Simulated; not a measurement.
GaNi under compression and expansion

```cif
data_structure
_symmetry_space_group_name_H-M 'P 1'
_symmetry_Int_Tables_number 1
_cell_length_a 2.8860
_cell_length_b 2.8860
_cell_length_c 2.8860
_cell_angle_alpha 90.000
_cell_angle_beta 90.000
_cell_angle_gamma 90.000
_cell_volume 24.04
loop_
_atom_site_label
_atom_site_type_symbol
_atom_site_fract_x
_atom_site_fract_y
_atom_site_fract_z
_atom_site_occupancy
Ga1 Ga 0.00000 0.00000 0.00000 1
Ni1 Ni 0.50000 0.50000 0.50000 1
```

The runs use the primitive cell with vectors (2.886, 0.000, 0.000), (0.000, 2.886, 0.000), (0.000, 0.000, 2.886) Å, to which the k mesh refers.

The geometry is COD entry 1523760, unchecked; take it as a test cell.

Levels of theory: DFT, PBE, all-electron LAPW, scalar-relativistic; DFT, PBE, PAW with the program's default frozen-core files, scalar-relativistic.

For LAPW: a Γ-centred 14×14×14 k mesh, Fermi–Dirac smearing of 0.08 eV, basis error target 0.25 meV/atom, spin-polarised from start moments Ni2 1.5 μB (the moments died away, and the run ended non-magnetic). PAW takes a cutoff of 420 eV at this cell. The runs share mesh, smearing and spin set-up. Plane-wave (PAW) pressures include the program's estimate of the Pulay term.

The cell above is scaled evenly, with fractional coordinates and shape held.

```tsv
V/V(cell)	V (Å³/atom)	P, LAPW (GPa)	P, PAW (GPa)	free energy over the lowest listed, PAW (meV/atom)
0.9405	11.304	18.29	18.22	57.2
0.9800	11.778	9.40	9.34	16.9
1.0000	12.019	5.60	5.55	5.7
1.0200	12.259	2.21	2.16	0.0
1.0600	12.740	-3.51	-3.54	2.4
```

Q: What do Birch–Murnaghan fits to the pressures give?

A: LAPW: V0 = 12.43 Å³/atom, B0 = 152 GPa, B0′ = 4.9; PAW: V0 = 12.43 Å³/atom, B0 = 152 GPa, B0′ = 4.9.

PAW's V0 lies -0.03 % from the all-electron value and its B0 0.0 %. Symmetry fixes shape and coordinates here, so this is the relaxed modulus.

Time and hardware: 10 timed runs behind this (inputs of 2 atoms) took 6.9 to 55 s of wall time each (median 32 s), on one thread (processor not recorded). Launch command: `dft run input.yaml --threads 1 --pin off --max-ram 3072MiB --backend cpu --events-out ev --progress --plain --runs-dir out`. The program was a development build.
